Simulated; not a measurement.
Runs of the program on VO2. Symmetry: P2_1/c, No. 14, monoclinic system. Conventional cell: a = 5.436 Å, b = 4.505 Å, c = 5.434 Å, α = 90.00°, β = 112.01°, γ = 90.00°. Around V (site symmetry 1) lie 6 O at 1.88 to 2.00 Å. O (site symmetry 1) is surrounded by 3 V at 1.88 to 2.00 Å. Around O (site symmetry 1) lie 3 V at 1.93 to 1.97 Å. The cell is a database's computed one.

```csv
task,level,cell,smearing,points for each segment of the path,gap on the mesh (eV),pressure (GPa),moment (μB),largest force (eV/Å)
band structure,PBE,as given,fermi-dirac 0.05 eV,10,none,-8.2,4.00,0.30
single point,PBE,as given,gaussian 0.013 eV,-,none,-8.4,4.00,0.28
band structure,RPBE,as given,fermi-dirac 0.05 eV,10,none,(a),4.00,0.29
relaxation of cell and atoms,RPBE,relaxed,fermi-dirac 0.05 eV,-,-,0.0,4.00,-
single point,PBE,as given,gaussian 0.012 eV,-,none,-8.4,4.00,0.28
```

Alike in all rows: potentials or basis built-in PAW; spin collinear, ferromagnetic start; k mesh 5 × 6 × 5; cutoff (eV) 420.

**Question.** Estimate the missing entries.

**Answer.** (a) -2.9.

Caveats: semilocal functionals often make such compounds metallic where correlation or magnetic order opens a gap, which also shifts bond lengths (some runs); the PAW data sets come from PBE, with cores solved anew for the run's functional, which leaves a small shift of forces and pressure (some runs); the plane-wave basis is chosen anew once the cell has moved, so the energies of steps on either side of that aren't comparable (some runs).

A gap of «none» marks a metal or a gap under the smearing width.

Wall times with 12 atoms in the input: PBE single point (2 runs), 36 to 40 s each; PBE band structure, 70 s; RPBE band structure, 84 s; RPBE cell relaxation, 8.3 min. They ran on 4 threads of Intel Xeon at 2.5 GHz (Skylake/Cascade Lake). Launch command: `dft run input.yaml --threads 4 --pin off --max-ram 11264MiB --backend cpu --events-out ev --progress --plain --runs-dir out`. Each time covers all that its run computed. The hosts were shared with other jobs. The program was a development build.
